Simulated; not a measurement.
# SnS: ab initio molecular dynamics

Aim: for SnS, follow short trajectories in a supercell.

Computed with an electronic-structure code (DFT PBE+D3(BJ), scalar-relativistic, plane waves, PAW, unless a step's input says otherwise).

**1. The starting structure**

It takes space group Fm-3m (No. 225, cubic). The conventional cell has a = 5.800 Å, b = 5.800 Å, c = 5.800 Å, α = 90.00°, β = 90.00°, γ = 90.00°. Sn (site symmetry m-3m) has 6 S at 2.90 Å as nearest neighbours. S (site symmetry m-3m) is surrounded by 6 Sn at 2.90 Å.

Structure file:

```cif
data_structure
_symmetry_space_group_name_H-M 'Fm-3m'
_symmetry_Int_Tables_number 225
_cell_length_a 5.8000
_cell_length_b 5.8000
_cell_length_c 5.8000
_cell_angle_alpha 90.000
_cell_angle_beta 90.000
_cell_angle_gamma 90.000
_cell_volume 195.11
loop_
_atom_site_label
_atom_site_type_symbol
_atom_site_symmetry_multiplicity
_atom_site_Wyckoff_symbol
_atom_site_fract_x
_atom_site_fract_y
_atom_site_fract_z
_atom_site_occupancy
Sn1 Sn 4 b 0.50000 0.00000 0.00000 1
S1 S 4 a 0.00000 0.00000 0.00000 1
```

Source of the structure: the Crystallography Open Database.

**2. Quick check of gap, pressure and forces**

Input file input.yaml:

```yaml
crystal:
  lattice:
    - [0.0, 2.9, 2.9]
    - [2.9, 0.0, 2.9]
    - [2.9, 2.9, 0.0]
  atoms:
    - { symbol: Sn, position: [0.5, 0.5, 0.5] }
    - { symbol: S, position: [0.0, 0.0, 0.0] }
basis:
  ecutwfc: 420
kpoints:
  mp_grid: { grid: [6, 6, 6] }
hamiltonian:
  xc: pbe
  dispersion: d3bj
scf:
  occupations: { method: gaussian, width: 0.1 }
output:
  forces: true
  stress: true
  eigenvalues: true
```

Started as:

```console
$ dft run input.yaml --threads 4 --pin off --max-ram 5120MiB --backend cpu --events-out ev --progress --plain --runs-dir out
```

The log of the run (excerpt; [...] marks lines left out):

```text
[...]
SCF converged after 6 iterations
Free energy (F): -6927.783992 eV
[...]
E sigma→0 (E₀):  -6927.783992 eV
Entropy (-TS):   -0.000000 eV (-0.000 meV/atom)
Fermi energy:    8.988157 eV
[...]
--- Forces (eV/Å), atoms counted from 1 ---
  atom   1  Sn     0.00000000    -0.00000000     0.00000000
  atom   2  S     -0.00000000     0.00000000    -0.00000000
[...]
--- Stress (GPa, compression-positive) ---
       -1.309387       0.000000      -0.000000
        0.000000      -1.309387       0.000000
        0.000000       0.000000      -1.309387
  P = ⅓ Tr σ = -1.3094 GPa (-13.094 kbar)
--- Band table (eV; the first three rows and the last of 16) ---
  k-point 0: bands = ["-12.9869", "-12.9869", "-12.9869", "-12.9787", "-12.9787", "-5.3640", "3.8406", "6.0544", "6.0544", "6.0544", "13.4916", "13.4916", "13.4916", "14.5955"]
[...]
```

Wall time 0.4 s (4 threads of an x86-64 CPU, shared host); peak memory 0.41 GiB.

The cell is taken as given, not relaxed at this level.

**3. Reference: the perfect supercell**

Input file input.yaml:

```yaml
crystal:
  lattice:
    - [5.8, 0.0, 5.8]
    - [5.8, 5.8, 0.0]
    - [0.0, 5.8, 5.8]
  atoms:
    - { symbol: Sn, position: [0.25, 0.25, 0.25] }
    - { symbol: Sn, position: [0.25, 0.75, 0.25] }
    - { symbol: Sn, position: [0.75, 0.25, 0.25] }
    - { symbol: Sn, position: [0.75, 0.75, 0.25] }
    - { symbol: Sn, position: [0.25, 0.25, 0.75] }
    - { symbol: Sn, position: [0.25, 0.75, 0.75] }
    - { symbol: Sn, position: [0.75, 0.25, 0.75] }
    - { symbol: Sn, position: [0.75, 0.75, 0.75] }
    - { symbol: S, position: [0.0, 0.0, 0.0] }
    - { symbol: S, position: [0.0, 0.5, 0.0] }
    - { symbol: S, position: [0.5, 0.0, 0.0] }
    - { symbol: S, position: [0.5, 0.5, 0.0] }
    - { symbol: S, position: [0.0, 0.0, 0.5] }
    - { symbol: S, position: [0.0, 0.5, 0.5] }
    - { symbol: S, position: [0.5, 0.0, 0.5] }
    - { symbol: S, position: [0.5, 0.5, 0.5] }
  symmetry: { detect: false }
basis:
  ecutwfc: 420
kpoints:
  mp_grid: { grid: [2, 2, 2], shift: [0.5, 0.5, 0.5] }
hamiltonian:
  xc: pbe
  dispersion: d3bj
scf:
  occupations: { method: gaussian, width: 0.1 }
output:
  forces: true
  stress: true
  eigenvalues: true
```

Started as:

```console
$ dft run input.yaml --threads 4 --pin off --max-ram 5120MiB --backend cpu --events-out ev --progress --plain --runs-dir out
```

The log of the run (excerpt; [...] marks lines left out):

```text
Warning: RAYON_NUM_THREADS=4 ignored (pool sized by the plan → 4); use --threads N
[...]
Pseudopotentials: kind: paw
Pseudopotential: Sn, paw, valence charge 14, recommended cutoff 420 eV (normal), Sn.paw
Pseudopotential: S, paw, valence charge 6, recommended cutoff 420 eV (normal), S.paw
Functional definition: PBE
[...]
Crystal: 16 atoms, lattice volume = 390.224 Å³
Basis set: ecut = 420 eV, 7631 PW (Γ), exchange–correlation on 120×120×120 points (8 copies of the dense FFT grid, shifted against one another)
Bands: 96, of which v1, the nominal top of the filled ones, is band 80 counted from 1 (79 counted from 0)
Symmetry: 1 space group operations
k-points: 4 of 8 (time reversal used)
[...]
SCF iter   1: F=—  HF=-55422.353119 eV  |F-HF|=—  |Δ(HF+E_count)|=         —  Δρ=1.35e-3  dr2=1.32e-2  ethr=1.77e-3  ⟨swp⟩=6.8  Hψ=1489  notcnv=0
[...]
SCF iter   7: F=-55422.343884 eV  HF=-55422.343885 eV  |F-HF|=7.93e-8  |Δ(HF+E_count)|=   3.09e-7  Δρ=5.57e-6  dr2=8.92e-8  ethr=6.25e-11  ⟨swp⟩=8.2  Hψ=1734  notcnv=0
[...]
SCF converged after 7 iterations
Free energy (F): -55422.343884 eV
[...]
E sigma→0 (E₀):  -55422.343884 eV
Fermi energy:    8.983068 eV
[...]
--- Forces (eV/Å), atoms counted from 1 ---
  atom   1  Sn     0.00000005     0.00000048     0.00000045
  atom   2  Sn     0.00000039     0.00000075     0.00000122
  atom   3  Sn     0.00000014     0.00000105     0.00000085
  atom   4  Sn    -0.00000115    -0.00000011    -0.00000016
  atom   5  Sn     0.00000135     0.00000021     0.00000008
  atom   6  Sn    -0.00000021    -0.00000124    -0.00000083
  atom   7  Sn    -0.00000070    -0.00000072    -0.00000115
  atom   8  Sn     0.00000004    -0.00000064    -0.00000058
[...]
--- Stress (GPa, compression-positive) ---
       -0.895134      -0.084687      -0.084687
       -0.084687      -0.895134      -0.084686
       -0.084687      -0.084686      -0.895132
  P = ⅓ Tr σ = -0.8951 GPa (-8.951 kbar)
--- Band table (eV) ---
[...]
```

Run time: 3 s. Hardware: 4 threads of an x86-64 CPU, shared host; peak memory 1 GiB.

**4. Dynamics at 450 K**

34 steps of 3 fs with a Langevin thermostat, velocities drawn for 450 K, at 1.01 times the reference volume.

input.yaml, as its differences from that of step 3:

```diff
@@ -2,5 +2,5 @@
   lattice:
-    - [5.8, 0.0, 5.8]
-    - [5.8, 5.8, 0.0]
-    - [0.0, 5.8, 5.8]
+    - [5.8192692445, 0.0, 5.8192692445]
+    - [5.8192692445, 5.8192692445, 0.0]
+    - [0.0, 5.8192692445, 5.8192692445]
   atoms:
@@ -22,3 +22,2 @@
     - { symbol: S, position: [0.5, 0.5, 0.5] }
-  symmetry: { detect: false }
 basis:
@@ -31,3 +30,5 @@
 scf:
-  occupations: { method: gaussian, width: 0.1 }
+  occupations: { method: fermi_dirac, width: 0.0388 }
+  lower_state_search: "off"
+  convergence: { dr2_threshold: 1.0e-07 }
 output:
@@ -35,2 +36,9 @@
   stress: true
-  eigenvalues: true
+md:
+  timestep: 3.0
+  n_steps: 34
+  ensemble: nvt_langevin
+  temperature: 450.0
+  initial_velocities: maxwell_boltzmann
+  seed: 88648
+  friction: 0.005
```

Started as:

```console
$ dft run input.yaml --threads 4 --pin off --max-ram 5120MiB --backend cpu --events-out ev --progress --plain --runs-dir out
```

The log of the run (excerpt; [...] marks lines left out):

```text
Warning: md: disabling space-group detection — thermal motion breaks the input geometry's symmetry, so no spatial operation reduces the k-mesh or symmetrises the density; time reversal is kept, so that k and −k are solved as one point where they differ and the mesh holds both, and exact [...]
Warning: output.stress: scf.convergence.dr2_threshold = 1e-7 eV (the SCF's general default) is looser than the 1.6e-9 eV advised for a printed stress (1e-10 eV for each atom of the cell: 16). What an SCF threshold leaves in a stress goes as its square root, and in the free energy as the [...]
Warning: RAYON_NUM_THREADS=4 ignored (pool sized by the plan → 4); use --threads N
[...]
[... 4 set-up lines as earlier in the session ...]
[...]
Crystal: 16 atoms, lattice volume = 394.126 Å³
Basis set: ecut = 420 eV, 7727 PW (Γ), exchange–correlation on 120×120×120 points (8 copies of the dense FFT grid, shifted against one another)
[...]
md step    33: t =    99.00 fs  T =   255.8 K  F+E_penalty+E_count = -55421.47495900 eV  E_kin = 0.529082 eV  P_inst = 1.1123 GPa  (4 SCF iters)
[...]
md step    34: t =   102.00 fs  T =   261.1 K  F+E_penalty+E_count = -55421.46768805 eV  E_kin = 0.540007 eV  P_inst = 1.1073 GPa  (6 SCF iters)
SCF converged after 6 iterations
Free energy (F): -55421.467688 eV
[...]
E sigma→0 (E₀):  -55421.467688 eV
Entropy (-TS):   -0.000001 eV (-0.000 meV/atom)
Fermi energy:    8.691534 eV
[...]
--- Forces (eV/Å), atoms counted from 1 ---
  atom   1  Sn     0.03945845    -0.42089122     0.40568322
  atom   2  Sn    -0.16292804     0.08156000    -0.06253639
  atom   3  Sn     0.40339068     0.89349597    -0.06358538
  atom   4  Sn    -0.26926453     0.03452525     0.07531164
  atom   5  Sn    -0.39768203    -0.33487136     0.01688536
  atom   6  Sn     0.05298329    -0.10549987     0.25029211
  atom   7  Sn    -0.05760797    -0.22349736     0.41322354
  atom   8  Sn    -0.04962926     0.45699291    -0.29703026
[...]
--- Stress (GPa, compression-positive) ---
        0.881202      -0.595633      -0.640691
       -0.595633       1.171134       0.115862
       -0.640691       0.115862       0.830589
  P = ⅓ Tr σ = 0.9610 GPa (9.610 kbar)
--- MD trajectory: 34 steps, t = 0.0 → 102.0 fs ---
  final state: T = 261.1 K   F+E_penalty+E_count = -55421.46768805 eV   E_kin = 0.540007 eV
```

Wall time 87 s (4 threads of an x86-64 CPU, shared host); peak memory 1.1 GiB.

**5. Along the run**

Step by step (energy changes from step 0; pressure with its kinetic part):

| time (fs) | T (K) | potential (meV/atom) | pressure (GPa) |
| --- | --- | --- | --- |
| 0.0 | 422 | 0.0 | -1.2 |
| 3.0 | 442 | 0.2 | -1.2 |
| 6.0 | 459 | 0.7 | -1.2 |
| 9.0 | 501 | 1.6 | -1.1 |
| 12.0 | 495 | 2.8 | -1.0 |
| 15.0 | 512 | 4.4 | -1.0 |
| 18.0 | 512 | 6.2 | -0.9 |
| 21.0 | 486 | 8.4 | -0.8 |
| 24.0 | 476 | 10.8 | -0.7 |
| 27.0 | 444 | 13.3 | -0.6 |
| 30.0 | 455 | 16.0 | -0.5 |
| 33.0 | 421 | 18.8 | -0.3 |
| 36.0 | 410 | 21.6 | -0.2 |
| 39.0 | 373 | 24.6 | -0.1 |
| 42.0 | 312 | 27.4 | 0.0 |
| 45.0 | 279 | 29.9 | 0.1 |
| 48.0 | 272 | 32.4 | 0.2 |
| 51.0 | 250 | 34.7 | 0.3 |
| 54.0 | 233 | 36.6 | 0.4 |
| 57.0 | 237 | 38.0 | 0.5 |
| 60.0 | 240 | 39.1 | 0.6 |
| 63.0 | 242 | 40.0 | 0.7 |
| 66.0 | 275 | 40.9 | 0.7 |
| 69.0 | 267 | 42.0 | 0.8 |
| 72.0 | 267 | 43.3 | 0.9 |
| 75.0 | 246 | 44.5 | 0.9 |
| 78.0 | 243 | 45.7 | 1.0 |
| 81.0 | 233 | 46.9 | 1.0 |
| 84.0 | 225 | 48.0 | 1.1 |
| 87.0 | 231 | 49.1 | 1.1 |
| 90.0 | 229 | 50.3 | 1.1 |
| 93.0 | 236 | 51.2 | 1.1 |
| 96.0 | 263 | 51.9 | 1.1 |
| 99.0 | 256 | 52.5 | 1.1 |
| 102.0 | 261 | 53.0 | 1.1 |

Frames as positions (Å) and forces (eV/Å):

```xyz
16
Lattice="5.819 0.000 5.819 5.819 5.819 0.000 0.000 5.819 5.819" Properties=species:S:1:pos:R:3:forces:R:3 pbc="T T T" time_fs=69.0 T_K=267
Sn    2.867    3.026    2.851    0.056   -0.244    0.016
Sn    5.959    5.740    2.866    0.088    0.129    0.587
Sn    5.563    2.629    5.809    0.446    0.522    0.022
Sn    8.751    5.776    5.805   -0.471   -0.002    0.045
Sn    2.997    5.905    5.827   -0.390   -0.155   -0.062
Sn    5.807    8.738    5.741   -0.037   -0.277    0.093
Sn    5.841    5.987    8.620   -0.027   -0.553    0.246
Sn    8.819    8.655    8.798   -0.132    0.325   -0.275
S    -0.271   -0.105    0.318    0.338    0.159   -0.705
S     2.794    2.967    0.142    0.211    0.001   -0.240
S     2.899    0.178    2.629   -0.281   -0.108    0.464
S     6.105    2.774    2.876   -0.421    0.447    0.021
S     0.205    2.718    2.869   -0.215    0.233    0.046
S     2.765    5.993    2.704    0.297   -0.301   -0.095
S     2.847    2.984    5.903   -0.025   -0.126    0.150
S     5.573    5.859    6.018    0.562   -0.051   -0.313
16
Lattice="5.819 0.000 5.819 5.819 5.819 0.000 0.000 5.819 5.819" Properties=species:S:1:pos:R:3:forces:R:3 pbc="T T T" time_fs=102.0 T_K=261
Sn    2.844    3.105    2.800    0.039   -0.421    0.406
Sn    6.008    5.733    2.911   -0.163    0.082   -0.063
Sn    5.481    2.585    5.818    0.403    0.893   -0.064
Sn    8.693    5.765    5.787   -0.269    0.035    0.075
Sn    3.018    5.951    5.827   -0.398   -0.335    0.017
Sn    5.753    8.715    5.693    0.053   -0.106    0.250
Sn    5.857    6.004    8.624   -0.058   -0.223    0.413
Sn    8.804    8.638    8.783   -0.050    0.457   -0.297
S    -0.274   -0.003    0.098    0.276   -0.330    0.181
S     2.777    3.011    0.221    0.142    0.161   -0.433
S     2.834    0.267    2.637    0.058   -0.242    0.475
S     6.157    2.884    2.820   -0.741   -0.183    0.216
S     0.164    2.646    2.900   -0.006    0.637   -0.089
S     2.766    5.997    2.748    0.257   -0.197   -0.265
S     2.783    3.109    6.044    0.147   -0.288   -0.064
S     5.620    5.881    6.048    0.308    0.060   -0.759
```

Pair distribution functions g(r) over the second half, up to half the cell's height:

| r (Å) | S-Sn |
| --- | --- |
| 2.45 | 0.0 |
| 2.55 | 1.3 |
| 2.65 | 4.8 |
| 2.75 | 4.4 |
| 2.85 | 4.8 |
| 2.95 | 4.4 |
| 3.05 | 2.5 |
| 3.15 | 3.0 |
| 3.25 | 1.8 |

**6. The last frame on a finer mesh**

Input file input.yaml:

```yaml
crystal:
  lattice:
    - [5.8192692445, 0.0, 5.8192692445]
    - [5.8192692445, 5.8192692445, 0.0]
    - [0.0, 5.8192692445, 5.8192692445]
  atoms:
    - { symbol: Sn, position: [0.2180987018, 0.2705665482, 0.263007508] }
    - { symbol: Sn, position: [0.2737513925, 0.7587165977, 0.2264079415] }
    - { symbol: Sn, position: [0.7487106859, 0.1932285321, 0.2510283061] }
    - { symbol: Sn, position: [0.748863023, 0.7450495748, 0.2456599825] }
    - { symbol: Sn, position: [0.248617591, 0.2699472711, 0.7527600768] }
    - { symbol: Sn, position: [0.2346200323, 0.7539204124, 0.7436897395] }
    - { symbol: Sn, position: [0.7283823119, 0.278168359, 0.7535169897] }
    - { symbol: Sn, position: [0.7688831478, 0.7439565463, 0.7403503391] }
    - { symbol: S, position: [0.9851028105, 0.9677457791, 0.0317222008] }
    - { symbol: S, position: [0.9989572885, 0.4783292135, 0.0390874785] }
    - { symbol: S, position: [0.4471083018, 0.0399577896, 0.0059956253] }
    - { symbol: S, position: [0.523523375, 0.5344891103, 0.9610904838] }
    - { symbol: S, position: [0.0359033804, 0.992233961, 0.462485612] }
    - { symbol: S, position: [0.9584601413, 0.5169246653, 0.513683952] }
    - { symbol: S, position: [0.4912913605, 0.9870221423, 0.5472699135] }
    - { symbol: S, position: [0.4972410307, 0.4684846936, 0.5421383995] }
basis:
  ecutwfc: 420
kpoints:
  mp_grid: { grid: [4, 4, 4] }
hamiltonian:
  xc: pbe
  dispersion: d3bj
scf:
  occupations: { method: fermi_dirac, width: 0.0388 }
output:
  forces: true
  stress: true
  eigenvalues: true
  populations: true
```

Started as:

```console
$ dft run input.yaml --threads 4 --pin off --max-ram 5120MiB --backend cpu --events-out ev --progress --plain --runs-dir out
```

The log of the run (excerpt; [...] marks lines left out):

```text
Warning: RAYON_NUM_THREADS=4 ignored (pool sized by the plan → 4); use --threads N
[...]
[... 4 set-up lines as earlier in the session ...]
[...]
Crystal: 16 atoms, lattice volume = 394.126 Å³
Basis set: ecut = 420 eV, 7727 PW (Γ), exchange–correlation on 120×120×120 points (8 copies of the dense FFT grid, shifted against one another)
Bands: 96, of which v1, the nominal top of the filled ones, is band 80 counted from 1 (79 counted from 0)
[... 1 set-up line as earlier in the session ...]
Space group: P1 (ITA 1), of the structure as read, at distance tolerance 7.3e-5 Å
k-points: 36 of 64 (time reversal used)
[...]
  atom   4  Sn    -0.24401174     0.04279473     0.13506570
  atom   5  Sn    -0.38464595    -0.33147757     0.05211115
  atom   6  Sn     0.13418834    -0.11514207     0.28663074
  atom   7  Sn    -0.05208348    -0.16930452     0.32061823
  atom   8  Sn    -0.07435380     0.42388435    -0.30164230
[...]
--- Stress (GPa, compression-positive) ---
        0.974523      -0.648008      -0.719215
       -0.648008       1.069882       0.165314
       -0.719215       0.165314       1.004012
  P = ⅓ Tr σ = 1.0161 GPa (10.161 kbar)
--- Band table (eV; the first three rows and the last of 36) ---
[...]
--- Löwdin populations: 16 sites ---
  site symbol       q [e]
     0     Sn     13.5665
     1     Sn     13.5507
     2     Sn     13.5378
     3     Sn     13.5672
     4     Sn     13.5612
     5     Sn     13.5313
     6     Sn     13.5622
     7     Sn     13.5633
     8      S      6.3531
     9      S      6.3717
    10      S      6.3874
    11      S      6.3862
    12      S      6.3832
    13      S      6.3685
    14      S      6.3808
    15      S      6.3646
  spilling = 0.003525 (of n_electrons = 160.000000)
```

Wall time 32 s (4 threads of an x86-64 CPU, shared host); peak memory 1.7 GiB.

By site:

| atom | Löwdin electrons |
| --- | --- |
| Sn1 | 13.57 |
| Sn2 | 13.55 |
| Sn3 | 13.54 |
| Sn4 | 13.57 |
| Sn5 | 13.56 |
| Sn6 | 13.53 |
| Sn7 | 13.56 |
| Sn8 | 13.56 |
| S9 | 6.35 |
| S10 | 6.37 |
| S11 | 6.39 |
| S12 | 6.39 |
| S13 | 6.38 |
| S14 | 6.37 |
| S15 | 6.38 |
| S16 | 6.36 |

The Löwdin counts miss 0.56 of the 160 electrons, which the atomic orbitals do not span, so they are no charges.

Against the trajectory's mesh the free energy moves by +9.7 meV/atom and the forces by up to 0.107 eV/Å.

**7. Results**

```
                                                quantity               value
               mean temperature, second half (450 K run)  246 K, spread 15 K
                  mean pressure, second half (450 K run)             0.9 GPa
mean potential energy above the perfect cell (450 K run)         47 meV/atom
       mean square move, first to last frame (450 K run)  S 0.10, Sn 0.06 Å²
```

In words: Over the second half of the 450 K run the temperature averages 246 K, with a standard deviation of 15 K. Among the stored frames no atom gets farther than 0.5 Å from its first place (drift of the whole removed), against a shortest distance of 2.91 Å, so within this short run the atoms stay near their sites. The coarse mesh of the trajectory leaves force errors of up to 0.11 eV/Å. The trajectories are far too short for converged averages.
